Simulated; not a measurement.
Space group Pnnm (No. 58). a = 4.301 Å, b = 4.313 Å, c = 2.841 Å, α = 90.00°, β = 90.00°, γ = 90.00°
| atom | site | symmetry | x | y | z |
| --- | --- | --- | --- | --- | --- |
| Co | 4g | ..m | 0.6470 | 0.7439 | 0.0000 |
| C | 2a | ..2/m | 0.0000 | 0.0000 | 0.0000 |

Equation of state of this Co2C structure (not necessarily the ground state), with shape and atoms relaxed at each volume where symmetry leaves them free. It has no gap at any of these volumes. Method: DFT PBEsol, scalar-relativistic, plane waves, PAW.

Cutoff 420 eV; k points 8×8×12 on the computed 6-atom cell (Γ-centred); Gaussian smearing, width 0.10 eV; no spin polarisation.

| V (Å³/atom) | E − E(largest V) (meV/atom) | P (GPa) |
| --- | --- | --- |
| 7.728 | 78.84 | 49.76 |
| 7.992 | 10.44 | 34.01 |
| 8.255 | -34.10 | 20.70 |
| 8.519 | -58.49 | 9.45 |
| 8.782 | -65.88 | -0.01 |
| 9.045 | -58.97 | -8.01 |
| 9.309 | -40.13 | -14.62 |
| 9.660 | 0.00 | -21.54 |

Fit a third-order Birch–Murnaghan equation to E(V).

V0 = 8.78 Å³/atom, B0 = 288 GPa, B0' = 4.8.

Wall times with 6 atoms in the input, where recorded: PBEsol fixed-volume relaxation (7 runs), 99 s to 2.5 min each on one thread of Arm Neoverse V2; PBEsol cell relaxation, 2.9 min on one thread of Arm Neoverse V1. Each time covers all that its run computed. The hosts were shared with other jobs. The program was a development build.
